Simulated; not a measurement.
## SnP: all-electron results

```
CELL_PARAMETERS angstrom
-1.92034 1.92034 3.03504
1.92034 -1.92034 3.03504
1.92034 1.92034 -3.03504
ATOMIC_POSITIONS crystal
Sn 0.00061 0.00061 0.00000
P 0.57139 0.57139 0.00000
```

Atom numbers follow the list: Sn1, P2.

The cell is the one relaxed in the Materials Project (mp-7526), not relaxed further here; entries there can be hypothetical.

No spin–orbit coupling, which matters for the heavy atoms here.

Levels of theory: DFT, r2SCAN, all-electron LAPW, scalar-relativistic; DFT, r2SCAN, PAW with the program's default frozen-core files, scalar-relativistic.

For LAPW: a Γ-centred 12×12×12 k mesh, Fermi–Dirac smearing of 0.08 eV, basis error target 0.5 meV/atom, no spin polarisation. PAW takes a cutoff of 500 eV at this cell (files made with PBE, cores remade for this functional). The runs share mesh, smearing and spin set-up. Values come from LAPW unless marked.

```yaml
Pressure_at_this_cell: -0.15 GPa
Band_gap: "none: with an odd electron count and no spin polarisation the bands can't all be full, a metal in this set-up (spin order or a larger cell could open a gap)"
Stress_xx_yy_zz_compression_positive: -0.35, -0.35, 0.24 GPa
Largest_force: 0.016 eV/Å on Sn1
Density_of_states_at_the_Fermi_level_0.2_eV_bin: 0.51 states/eV per cell
Löwdin_charges_with_0.07_e_of_the_cell_spilling_out_of_the_atomic_basis_so_their_sizes_and_signs_hang_on_that_basis: Sn1 0.37, P2 -0.30 e
Bader_charges_from_the_PAW_run: Sn1 +0.90, P2 -0.90 e
Volume_per_atom: 22.38 Å³
```

Cost: of two timed runs behind this (inputs of 2 atoms), the shorter needed 40 s of wall time and the longer 61 s, on one thread (processor not recorded). The program was a development build.
